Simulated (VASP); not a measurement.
## Ti3Pt5: single point with PBE

The system is Ti3Pt5.

```
Ti Pt
1.0
    -2.72670    5.49746    4.11207
     2.72670   -5.49746    4.11207
     2.72670    5.49746   -4.11207
Ti Pt
6 10
Direct
  0.14534 0.29178 0.43712
  0.35466 0.79178 0.14644
  0.85466 0.70822 0.56288
  0.64534 0.20822 0.85356
  0.25000 0.25000 0.00000
  0.75000 0.75000 0.00000
  0.60296 0.71149 0.31445
  0.89704 0.21149 0.10853
  0.39704 0.28851 0.68555
  0.10296 0.78851 0.89147
  0.49285 0.25000 0.24285
  0.00715 0.25000 0.75715
  0.50715 0.75000 0.75715
  0.99285 0.75000 0.24285
  0.75000 0.25000 0.50000
  0.25000 0.75000 0.50000
```

The cell comes from a database or a generator and needn't be the stable form of this composition.

```json
{
  "Program": "VASP 6.6.1",
  "Task": "single point",
  "Functional": "PBE",
  "Potentials or basis": "VASP PAW PBE potentials, release 64 (Ti_sv, Pt)",
  "Cutoff": "520 eV",
  "k mesh": "4 × 4 × 4",
  "Occupations": "gaussian, width 0.1 eV",
  "Spin": "no spin polarisation",
  "Dipole correction": "no",
  "Further INCAR settings": "LREAL = Auto; ALGO = Fast; EDIFF = 1e-07; NBANDS = 100"
}
```

```json
{
 "Pressure": "3.4 GPa",
 "Largest force": "0.090 eV/Å",
 "Band gap on the k mesh": "none (metal or under the smearing width)"
}
```

Forces on the atoms (eV/Å):
```
Ti  -0.072 -0.054  0.000
Ti  -0.072  0.054  0.000
Ti   0.072  0.054  0.000
Ti   0.072 -0.054  0.000
Ti   0.000  0.000  0.000
Ti   0.000  0.000  0.000
Pt   0.060  0.053  0.000
Pt   0.060 -0.053  0.000
Pt  -0.060 -0.053  0.000
Pt  -0.060  0.053  0.000
Pt   0.000  0.027  0.000
Pt   0.000 -0.027  0.000
Pt   0.000 -0.027  0.000
Pt   0.000  0.027  0.000
Pt   0.000  0.000  0.000
Pt   0.000  0.000  0.000
```

Stress tensor (GPa, compression positive):
```
3.34 0.00 0.00
0.00 3.43 0.00
0.00 0.00 3.57
```

Levels at points of the mesh, in eV from the Fermi level:
```
           k point  band 83  band 84  band 85  band 86  band 87  band 88  band 89  band 90
(0.00, 0.00, 0.00)    -0.53    -0.26    -0.21    -0.07     0.43     0.74     0.83     0.88
(0.50, 0.00, 0.00)    -0.30    -0.30    -0.16    -0.16     0.34     0.34     0.54     0.54
(0.00, 0.50, 0.00)    -0.80    -0.79    -0.32    -0.32    -0.16    -0.16     0.51     0.51
(0.50, 0.50, 0.00)    -0.95    -0.94    -0.65    -0.56    -0.04     0.34     0.57     0.62
(0.50, 0.50, 0.50)    -0.08    -0.06     0.13     0.15     0.28     0.32     0.52     0.59
```

Run time: 38 min on 1 thread of Intel(R) Xeon(R) 6975P-C (Granite Rapids) (shared host), peak memory 0.6 GiB.

Spin-orbit coupling is left out, which matters for the levels of Pt.
